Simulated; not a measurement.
Runs of the program on NiPS3. Symmetry: C2/m, No. 12, monoclinic system. The conventional cell has a = 5.820 Å, b = 10.084 Å, c = 6.896 Å, α = 90.00°, β = 106.22°, γ = 90.00°. Ni (site symmetry 2) is surrounded by 6 S at 2.43 to 2.44 Å. Around S (site symmetry 1) lie 1 P at 2.06 Å. Around S (site symmetry m) lie 1 P at 2.06 Å. P (site symmetry m) is surrounded by 3 S at 2.06 Å and 1 P at 2.18 Å. The cell is a database's computed one.

```csv
spin,gap on the mesh (eV),pressure (GPa),moment (μB),largest force (eV/Å)
"collinear, antiferromagnetic start",0.62,-3.4,0.00,0.35
off,(a),-4.6,-,0.58
"collinear, ferrimagnetic start",0.62,-3.4,0.00,0.35
"collinear, random start",0.62,-3.4,0.00,0.35
```

Alike in all rows: task single point; level PBEsol; potentials or basis built-in PAW; cell as given; k mesh 6 × 6 × 4; cutoff (eV) 420; smearing fermi-dirac 0.05 eV.

**Question.** Estimate the missing entries.

**Answer.** (a) none.

Caveats: this functional lacks dispersion, which binds the layers, so the pressure and a relaxed spacing across them are unreliable; the PAW data sets come from PBE, with cores solved anew for the run's functional, which leaves a small shift of forces and pressure.

A k mesh can miss the band edges.

Run times: 4 timed runs behind this (PBEsol single point; inputs of 10 atoms) took 9.2 to 45 s of wall time each, on 4 threads of Arm Neoverse V2. Launch command: `dft run input.yaml --threads 4 --pin off --max-ram 11264MiB --backend cpu --events-out ev --progress --plain --runs-dir out`. The hosts were shared, and the program was a development build.
